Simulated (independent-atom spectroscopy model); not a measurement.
## CaMg₂N₂: X-ray fluorescence

Material: CaMg₂N₂, density 2.954 g/cm³ (from a DFT-relaxed cell). Calculated with the Sherman equation for a thick sample under monochromatic light: primary fluorescence only, ideal detector. Only a fixed set of main lines is modelled (Kα, Kβ; from Sc Lℓ, Lη, Lα, Lβ1-4,6,15, Lγ1-3; from Gd Mα and Mβ, which are rough), and Siegbahn partners within 80 eV are merged at their weighted mean. Lines under 1 keV or 0.3 % are left out.

Conditions: 8.048 keV photons, incidence 45°, take-off 45° from the surface.

```csv
energy (keV),assignment,relative intensity,depth (μm)
1.254,"Mg Kα1,2",1.0,1.5
3.690,"Ca Kα1,2",100.0,7.9
4.013,"Ca Kβ1,3",14.9,9.4
```

The depth is the 1/e sampling depth of each line in this geometry.

No peak is listed for N: its lines are not excited, lie outside the range or fall under the cut.
